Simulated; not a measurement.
MoN2: moving N off its site

MoN2, C2/m, a = 10.798 Å, b = 3.504 Å, c = 3.718 Å, β = 99.8°. The structure is a Materials Project entry; whether it is the stable form wasn't checked. The program: PBEsol, PAW, 420 eV, Γ-centred 14×14×14 mesh on 6 atoms, Gaussian smearing 0.15 eV; no spin polarisation.

```
CELL_PARAMETERS angstrom
5.35614 -1.75188 0.67969
5.35614 1.75188 0.67969
-1.09036 0.00000 3.55445
ATOMIC_POSITIONS crystal
Mo 0.37354 0.37354 0.68719
Mo 0.62646 0.62646 0.31281
N 0.19586 0.19586 0.28915
N 0.80414 0.80414 0.71085
N 0.44017 0.44017 0.22315
N 0.55983 0.55983 0.77685
```

Atom 3 (N) moves by x along the unit vector (0.000, 0.000, 1.000), with its periodic images; all else is held. y is the free energy of the cell over the start, F the force along the path summed over the moved atoms.

| x (Å) | y (meV) | F (eV/Å) |
| --- | --- | --- |
| -0.600 | ? | ? |
| -0.300 | 249.7 | 1.58 |
| 0.000 | 0.0 | 0.00 |
| 0.150 | 79.3 | -1.11 |
| 0.450 | 850.1 | -4.22 |
| 0.600 | 1624.7 | -6.14 |

Problem. Fit y = c2 x² + c3 x³ + c4 x⁴ to the energies of the other rows, give the force constant, and predict energy and force of the missing row.

Solution. Least squares on the rows shown. y = 3310.4 x² + 1861.3 x³ + 239.23 x⁴. The force constant is 2 c2 = 6.62 eV/Å² (for all images moving together, not for a lone atom). The force −dy/dx at the missing row is 2.17 eV/Å (computed 3.07). At x = -0.600 the fit asked for gives 820.7 meV. The run gave 944.1 meV, so the fit is 123.4 meV too low, 7.6 % of the span of the series, against an rms of 0.8 meV on the fitted rows. The row lies outside the fitted range. With a term in x⁵ added, a fit to the same known rows (none to spare) predicts 984.7 meV, so most of the miss is curvature that the known rows already hold.

Cost: 6 runs of about 5.2 core-minutes in all, on AMD EPYC 9R45 (Zen 5) (shared hosts).